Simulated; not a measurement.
## LaP: computed DOS

```yaml
crystal:
  lattice:
    - [0.00000, 3.01250, 3.01250]
    - [3.01250, 0.00000, 3.01250]
    - [3.01250, 3.01250, 0.00000]
  atoms:
    - { symbol: La, position: [0.00000, 0.00000, 0.00000] }
    - { symbol: P, position: [0.50000, 0.50000, 0.50000] }
```

The cell is COD entry 1538844, as deposited and not checked against the literature; nothing was relaxed.

No spin–orbit coupling, which matters for the heavy atoms here.

Computed with an electronic-structure code, DFT, PBE, all-electron LAPW, scalar-relativistic.

The runs use a Γ-centred 10×10×10 k mesh, Fermi–Dirac smearing of 0.05 eV, basis error target 0.5 meV/atom, no spin polarisation.

**Question.** Where is the centre of the filled La 5d states between -14 eV and the top of the filled states?

**Answer.** -2.40 eV from the Fermi level.

**Question.** Tabulate the density of states.

**Answer.** States per eV and cell, averaged over 0.4 eV, from -9.4 to 2.0 eV, with energies (bin centres) from the Fermi level; empty bins are left out. The partial columns, the largest 5 alone, are projections on Löwdin-orthogonalised atomic shells (those that the program's projection atoms carry: the occupied ones and, for some elements, an empty d or f shell; other empty shells have no column), summed over atoms of an element. Weights on diffuse s and p shells depend on that basis and aren't pure angular character.
```csv
E (eV),total,P 3p,La 5d,P 3s,La 4f,La 6s
-9.3,0.01,0.00,0.00,0.00,0.00,0.00
-8.9,0.30,0.00,0.03,0.18,0.00,0.08
-8.5,2.29,0.00,0.40,1.56,0.01,0.20
-8.1,2.21,0.00,0.28,1.66,0.02,0.11
-7.7,0.18,0.00,0.01,0.15,0.00,0.00
-2.9,0.27,0.14,0.08,0.00,0.00,0.04
-2.5,1.24,0.69,0.33,0.01,0.01,0.15
-2.1,1.76,1.04,0.42,0.02,0.03,0.20
-1.7,1.77,1.09,0.51,0.01,0.03,0.09
-1.3,4.16,2.64,1.27,0.03,0.07,0.03
-0.9,4.00,2.58,1.10,0.02,0.12,0.01
-0.5,1.58,1.05,0.36,0.00,0.12,0.00
-0.1,0.21,0.15,0.03,0.00,0.03,0.00
0.3,0.13,0.02,0.09,0.00,0.01,0.00
0.7,0.38,0.07,0.26,0.00,0.04,0.00
1.1,0.66,0.09,0.43,0.00,0.11,0.00
1.5,1.12,0.11,0.67,0.00,0.29,0.01
1.9,1.73,0.12,0.83,0.00,0.68,0.02
```

The run behind this (2 atoms in its input) needed 14 s (wall time) on one thread (processor not recorded). The program was a development build.
